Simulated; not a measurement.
Calculated ¹⁷O NMR of the central transition for CaB2H4O6

Cell: an entry of the Crystallography Open Database (COD), its atoms then relaxed with PBE in this cell.

```cif
data_CaB2H4O6
_symmetry_space_group_name_H-M 'C2/c'
_symmetry_Int_Tables_number 15
_cell_length_a 10.0260
_cell_length_b 9.5580
_cell_length_c 4.4400
_cell_angle_alpha 90.000
_cell_angle_beta 91.310
_cell_angle_gamma 90.000
loop_
_atom_site_label
_atom_site_type_symbol
_atom_site_symmetry_multiplicity
_atom_site_Wyckoff_symbol
_atom_site_fract_x
_atom_site_fract_y
_atom_site_fract_z
Ca Ca 4 e 0.5000 0.2890 0.2500
B B 8 f 0.2082 0.9314 0.8111
H7 H 8 f 0.7040 0.7801 0.2253
H11 H 8 f 0.6158 0.0223 0.3710
O15 O 8 f 0.3587 0.9187 0.8026
O19 O 8 f 0.6431 0.2992 0.7045
O23 O 8 f 0.1660 0.9504 0.1232
```

One atom of each set is listed; the run and its k-mesh use a cell of 26 atoms with edges of 6.93, 6.93, 4.44 Å.

Computed with an electronic-structure code: DFT, PBE, plane waves and PAW, scalar-relativistic, 420 eV cutoff, Γ-centred 4×4×6 k-points, Fermi–Dirac smearing 0.02 eV.

¹⁷O has I = 5/2 and Q = -25.58 mb (Pyykkö 2018); at 23.5 T its Larmor frequency is ν₀ = 135.7 MHz. Only the quadrupole interaction is simulated: positions count from each site's isotropic chemical shift, and J coupling is left out, as are shift anisotropy and dipolar coupling, which fast spinning averages.

(1) What does the ¹⁷O spectrum (fast magic-angle spinning) show for each site?

## Answers

(1) 

| site | first shell | C_Q (MHz) | η | P_Q (MHz) | δ_QIS (ppm) | breadth (kHz) |
| --- | --- | --- | --- | --- | --- | --- |
| O15 | 1 H at 0.99 Å, 1 B at 1.52 Å, angle 104°; also 1 H at 1.77 Å, 1 Ca at 2.45 Å | -6.08 | 0.84 | 6.76 | -14.9 | 4.56 |
| O19 | 1 H at 0.98 Å, 1 B at 1.49 Å, angle 111°; also 2 Ca at 2.45–2.84 Å | -7.61 | 0.80 | 8.38 | -22.9 | 7.04 |
| O23 | 2 B at 1.46–1.47 Å, angle 123°; also 1 Ca at 2.35 Å | -5.34 | 0.61 | 5.66 | -10.4 | 3.27 |

δ_QIS = −(ν_Q²/30ν₀²)[I(I+1) − 3/4](1 + η²/3) × 10⁶ ppm with ν_Q = 3|C_Q|/[2I(2I−1)]; it falls as 1/B₀² in ppm, and the breadth as 1/B₀ in kHz.

At O23 V_zz runs parallel to the line that joins its two neighbours (within 1°).

The entry's hydrogen positions were far off; the other atoms hardly move on relaxation.

Timing: the run behind this (26 atoms in its input) took 2.6 min of wall time on one thread of Arm Neoverse V2, with a peak memory of 0.76 GiB. The command was `dft run input.yaml --threads 1 --pin off --max-ram 3072MiB --backend cpu --events-out ev --progress --plain --runs-dir out`. The host was shared with other jobs. The program was a development build.
